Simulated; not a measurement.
Input file:

```yaml
crystal:
  lattice:
    - [3.9107729852, 0.0, 0.0]
    - [0.0, 3.9107729852, 0.0]
    - [0.0, 0.0, 8.1103263164]
  atoms:
    - { symbol: Bi, position: [0.0, 0.5, 0.1575439134] }
    - { symbol: Bi, position: [0.5, 0.0, 0.8424560866] }
    - { symbol: Cl, position: [0.0, 0.5, 0.6709279784] }
    - { symbol: Cl, position: [0.5, 0.0, 0.3290720216] }
    - { symbol: O, position: [0.0, 0.0, 0.0] }
    - { symbol: O, position: [0.5, 0.5, 0.0] }
basis:
  ecutwfc: 420
kpoints:
  mp_grid: { grid: [6, 6, 4] }
hamiltonian:
  xc: pbe
scf:
  occupations: { method: gaussian, width: 0.02 }
  n_extra_bands: 24
output:
  forces: false
  stress: false
  eigenvalues: true
  optics: { e_range: [0, 14], sigma: 0.1, nscf_kmesh: { grid: [9, 9, 6] } }
checkpoint:
  read: start.run
  write: ck
  compress: false
  write_wavefunctions: false
  write_every: 100000
```

Run as
```bash
dft run input.yaml --threads 1 --pin off --max-ram 2560MiB --backend cpu --events-out ev --progress --plain --runs-dir out
```

All numbers below come from DFT PBE, scalar-relativistic, plane waves, PAW.

Abridged output (iterations and final results):

```
SCF iter   1: F=—  HF=-28089.498456 eV  |F-HF|=—  |Δ(HF+E_count)|=         —  Δρ=5.13e-6  dr2=2.00e-8  ethr=7.24e-7  ⟨swp⟩=8.6  Hψ=13013  notcnv=0  defer=10
SCF iter   2: F=—  HF=-28089.498452 eV  |F-HF|=—  |Δ(HF+E_count)|=   4.70e-6  Δρ=2.33e-6  dr2=5.30e-9  ethr=3.57e-11  ⟨swp⟩=3.7  Hψ=3559  notcnv=0  defer=4
SCF iter   3: F=—  HF=-28089.498452 eV  |F-HF|=—  |Δ(HF+E_count)|=  6.98e-10  Δρ=1.27e-6  dr2=1.45e-9  ethr=9.46e-12  ⟨swp⟩=2.3  Hψ=2203  notcnv=0  defer=4
SCF iter   4: F=—  HF=-28089.498452 eV  |F-HF|=—  |Δ(HF+E_count)|=   1.46e-9  Δρ=7.47e-7  dr2=6.11e-10  ethr=2.60e-12  ⟨swp⟩=2.8  Hψ=2236  notcnv=0  defer=4
SCF iter   5: F=—  HF=-28089.498452 eV  |F-HF|=—  |Δ(HF+E_count)|=  4.91e-10  Δρ=2.73e-7  dr2=4.84e-11  ethr=1.09e-12  ⟨swp⟩=2.5  Hψ=2138  notcnv=0  defer=4
SCF iter   6: F=—  HF=-28089.498452 eV  |F-HF|=—  |Δ(HF+E_count)|=  3.64e-12  Δρ=1.35e-7  dr2=1.05e-11  ethr=1.00e-12  ⟨swp⟩=1.0  Hψ=1392  notcnv=0  defer=4
SCF iter   7: F=-28089.498452 eV  HF=-28089.498452 eV  |F-HF|=1.46e-11  |Δ(HF+E_count)|=    0.00e0  Δρ=5.64e-8  dr2=1.41e-12  ethr=1.00e-12  ⟨swp⟩=6.1  Hψ=4430  notcnv=0
SCF 1 converged in 7 iterations: F = -28089.498452 eV  dr2 = 1.41e-12
SCF converged after 7 iterations
Free energy (F): -28089.498452 eV
Harris-Foulkes:  -28089.498452 eV  (|F-HF|=1.46e-11)
Internal energy: -28089.498452 eV  (E = F + TS)
E sigma→0 (E₀):  -28089.498452 eV
Fermi energy:    7.575659 eV
--- Per-component energies (eV) ---
  E_band       = -282.387632
  E_kinetic    = 1271.900869
  E_local      = -5647.499495  (includes V_loc(G=0)·N_el)
  E_nonlocal   = 1281.712033
  E_hartree    = 2085.887301
  E_xc         = -666.010581
  E_vxc        = -722.371428  (∫ρ·V_xc dr)
  E_paw        = -22960.435162  (= ΣΔE_a)
  E_vpaw       = -637.908328  (= ΣTr[D̂ρ^β])
  E_aug_tail   = 0.004166  (compensation charges beyond the density's cutoff)
  E_ewald      = -3455.057582
  E_smearing   =  0.000000  (= −TS)
--- Band table (eV; the first three rows and the last of 30) ---
  k-point 0: bands = ["-15.6744", "-15.4971", "-15.4971", "-15.4970", "-15.4924", "-15.4638", "-15.4442", "-15.4345", "-15.4345", "-15.4208", "-11.9172", "-9.4962", "-7.0274", "-7.0237", "-2.9138", "-0.6732", "2.0185", "2.0185", "4.7220", "4.8472", "4.8472", "4.8666", "5.2395", "5.2395", "5.3019", "5.3019", "5.4307", "5.6512", "9.0767", "9.7050", "11.5469", "11.5469", "13.2782", "13.2782", "14.0935", "15.2038", "15.3297", "15.6444", "18.7357", "18.7357", "19.1324", "19.3862", "19.7952", "20.6258", "20.6862", "20.8506", "20.9342", "21.1478", "21.1478", "22.4222", "23.0478", "23.4169"]
  k-point 1: bands = ["-15.6743", "-15.4971", "-15.4971", "-15.4970", "-15.4924", "-15.4637", "-15.4442", "-15.4345", "-15.4345", "-15.4208", "-11.9168", "-9.4962", "-7.1479", "-6.8992", "-2.9089", "-0.6946", "2.0222", "2.0222", "4.7219", "4.7381", "4.7827", "4.7827", "5.2066", "5.2066", "5.4046", "5.4046", "5.6098", "5.7354", "8.9895", "9.4838", "11.5278", "11.5278", "13.2745", "13.2745", "14.2208", "15.0043", "15.7952", "16.0777", "18.7583", "18.7981", "18.7981", "19.1975", "19.6448", "19.8809", "20.7757", "20.7989", "21.0359", "21.0359", "21.2506", "21.9676", "23.4638", "23.4638"]
  k-point 2: bands = ["-15.6743", "-15.4971", "-15.4971", "-15.4970", "-15.4924", "-15.4637", "-15.4442", "-15.4346", "-15.4346", "-15.4208", "-11.9164", "-9.4963", "-7.1975", "-6.8457", "-2.9039", "-0.7161", "2.0257", "2.0257", "4.6497", "4.7214", "4.7290", "4.7290", "5.1979", "5.1979", "5.4725", "5.4725", "5.7202", "5.8578", "8.9131", "9.2562", "11.5087", "11.5087", "13.2707", "13.2707", "14.4917", "14.6654", "16.2594", "17.3661", "17.3944", "18.8664", "18.8664", "18.9906", "19.3502", "19.4238", "20.8189", "20.8951", "20.9144", "20.9144", "21.8504", "21.9391", "23.4115", "23.5987"]
  k-point 29: bands = ["-15.6633", "-15.6633", "-15.4790", "-15.4790", "-15.4387", "-15.4387", "-15.4344", "-15.4344", "-15.4247", "-15.4247", "-10.2605", "-10.2605", "-6.5720", "-6.5720", "-3.3488", "-3.3488", "2.0452", "2.0452", "3.4720", "3.4720", "3.9794", "3.9794", "4.8574", "4.8574", "5.3040", "5.3040", "5.7284", "5.7284", "10.5375", "10.5375", "12.0330", "12.0330", "12.6398", "12.6398", "16.7970", "16.7970", "16.9176", "16.9176", "18.6551", "18.6551", "19.5230", "19.5230", "21.1932", "21.1932", "21.9597", "21.9597", "22.4823", "22.4823", "22.6792", "22.6792", "23.3786", "23.3786"]
```

Self-consistency was reached.

It took 4.5 min on 1 thread of Arm Neoverse N1 (shared host), peak memory 1.4 GiB.

The run starts from the saved density of an earlier one, so iterations and time are fewer than from atoms.

Spin–orbit coupling is left out, which can shift energies with elements as heavy as these. The cell holds layers, and where no dispersion correction was added their binding is poorly described.